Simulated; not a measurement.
The system is EuTaNO2.

```
CELL_PARAMETERS angstrom
4.03464 0.00000 0.00000
0.00000 4.03464 0.00000
0.00000 0.00000 4.10940
ATOMIC_POSITIONS crystal
Ta 0.50000 0.50000 0.50000
Eu 0.00000 0.00000 0.00000
O 0.00000 0.50000 0.50000
O 0.50000 0.00000 0.50000
N 0.50000 0.50000 0.00000
```

The cell comes from a database or a generator and needn't be the stable form of this composition.

| Item | Value |
| --- | --- |
| Program | unnamed code |
| Task | single point |
| Functional | PBE |
| Potentials or basis | built-in PAW |
| Cutoff | 420 eV (not typed: the program's choice for these potentials) |
| k mesh | 7 × 7 × 7 |
| Occupations | fermi-dirac, width 0.05 eV |
| Spin | collinear spin, ferromagnetic start |
| Starting moments | [0.0, 7.0, 0.0, 0.0, 0.0] μB |

On this cell: pressure -1.0 GPa; largest force under 0.003 eV/Å; net moment 6.86 μB per cell; site moments Ta +0.02; Eu +6.68; O -0.01; N -0.03 μB; band gap on the k mesh none (metal or under the smearing width).

The same run follows on a disturbed copy (atoms moved at random, drawn with an rms of 0.05 Å):

```
CELL_PARAMETERS angstrom
4.03464 0.00000 0.00000
0.00000 4.03464 0.00000
0.00000 0.00000 4.10940
ATOMIC_POSITIONS crystal
Ta 0.49138 0.50066 0.50862
Eu 0.00923 0.98554 0.99690
O 0.01182 0.50821 0.50020
O 0.50929 0.99067 0.49175
N 0.50479 0.49278 0.00316
```

Question: What does the disturbed cell give?

Answer: The energy (extrapolated to zero smearing) moves by +12.0 meV/atom; pressure -0.1 GPa; largest force 1.049 eV/Å; net moment 6.88 μB per cell; site moments Ta +0.02; Eu +6.68; O -0.01; N -0.03 μB; band gap on the k mesh none (metal or under the smearing width).

Forces on the atoms (eV/Å):
```
Ta   0.952 -0.433 -0.088
Eu  -0.179  0.022  0.161
O   -0.906 -0.113  0.077
O   -0.021  0.635  0.201
N    0.155 -0.112 -0.351
```

Stress tensor (GPa, compression positive):
```
 0.56 -0.07 -0.06
-0.07 -0.75  0.00
-0.06  0.00 -0.17
```

Caveats: a cell with one magnetic atom can't hold antiferromagnetic order, which such compounds often take; without U or exact exchange the f levels are misplaced, which can close gaps and shift moments and volumes.

Of two timed runs behind this (PBE single point; inputs of 5 atoms), the shorter needed 12 s of wall time and the longer 96 s, on 2 threads of Arm Neoverse V1. Launch command: `dft run input.yaml --threads 2 --pin off --max-ram 5120MiB --backend cpu --events-out ev --progress --plain --runs-dir out`. The hosts were shared, so the times are rough. The program was a development build.
